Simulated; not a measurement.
**Convergence test, Ga2AsP**

These are results of DFT PBEsol, scalar-relativistic, plane waves, PAW, not measurements.

```
Ga P As
1.0
     1.96511    1.13456    6.41726
    -1.96511    1.13456    6.41726
     0.00000   -2.26911    6.41726
Ga P As
2 1 1
Direct
  0.99756 0.99756 0.99756
  0.50249 0.50249 0.50249
  0.62502 0.62502 0.62502
  0.12493 0.12493 0.12493
```

The plane-wave cutoff is 420 eV and the occupation rule is Gaussian smearing, 0.02 eV. The spin treatment is unpolarised.

The atoms stay fixed while the k-point mesh is varied. ΔE is the energy extrapolated to zero smearing, less that of the reference run (18×18×18). The cell isn't necessarily relaxed at this level. The meshes are Γ-centred. Pressure is positive in compression.

Times are rough; the reference took 4.6 min on 1 thread of Intel(R) Xeon(R) Processor @ 2.50GHz (Skylake/Cascade Lake) (shared host), peak memory 1.2 GiB.

(1) One run gave ΔE = 4949 meV/atom and P = 25.98 GPa. Which k-point mesh did it use, of 1×1×1, 3×3×3, 6×6×6, 12×12×12?

## Answers

(1) 1×1×1. All runs:

| mesh | ΔE (meV/atom) | P (GPa) | largest change of a force component (eV/Å) | gap on mesh (eV) | irreducible points | wall time (s) |
| --- | --- | --- | --- | --- | --- | --- |
| 1×1×1 | 4949 | 25.98 | 1.537 | 0.628 | 1 | 3.3 |
| 3×3×3 | 145 | 0.27 | 0.061 | 0.903 | 6 | 5 |
| 6×6×6 | 5.54 | -0.41 | 0.005 | 0.925 | 32 | 17 |
| 12×12×12 | 0.06 | -0.40 | 0.000 | 0.928 | 189 | 100 |
| 18×18×18 | 0.00 | -0.40 | 0.000 | 0.928 | 580 | 280 |